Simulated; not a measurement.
The system is LuH2.

```xyz
3
Lattice="0.0000 2.5165 2.5165 2.5165 0.0000 2.5165 2.5165 2.5165 0.0000" Properties=species:S:1:pos:R:3 pbc="T T T"
Lu    0.0000    0.0000    0.0000
H     3.7748    3.7748    3.7748
H     1.2583    1.2583    1.2583
```

| Quantity | Value |
| --- | --- |
| Program | unnamed code |
| Task | single point |
| Functional | PBE |
| Potentials or basis | built-in PAW |
| Cutoff | 420 eV (not typed: the program's choice for these potentials) |
| k mesh | 9 × 9 × 9 |
| Occupations | fermi-dirac, width 0.05 eV |
| Spin | no spin polarisation |

On this cell: pressure -0.7 GPa; largest force zero by symmetry; band gap on the k mesh none (metal or under the smearing width).

The same run follows on a disturbed copy (atoms moved at random, drawn with an rms of 0.05 Å):

```
Lu H
1.0
     0.00000    2.51650    2.51650
     2.51650    0.00000    2.51650
     2.51650    2.51650    0.00000
Lu H
1 2
Direct
  0.99041 0.99416 0.01584
  0.75380 0.73408 0.77011
  0.23361 0.26464 0.24850
```

What changes?

The energy (extrapolated to zero smearing) moves by +5.7 meV/atom; pressure -0.6 GPa; largest force 0.333 eV/Å; band gap on the k mesh none (metal or under the smearing width).

Forces in eV/Å, atoms in the order of the input:
```
Lu   0.005 -0.057  0.137
H    0.065 -0.236  0.005
H   -0.070  0.293 -0.142
```

Stress tensor (GPa, compression positive):
```
-0.53 -0.46  1.70
-0.46 -0.61 -0.43
 1.70 -0.43 -0.55
```

Of two timed runs behind this (PBE single point; inputs of 3 atoms), the shorter took 2 s of wall time and the longer 21 s, on one thread of Intel Xeon at 2.3 GHz. Launch command: `dft run input.yaml --threads 1 --pin off --max-ram 3584MiB --backend cpu --events-out ev --progress --plain --runs-dir out`. The hosts were shared with other jobs. The program was a development build.
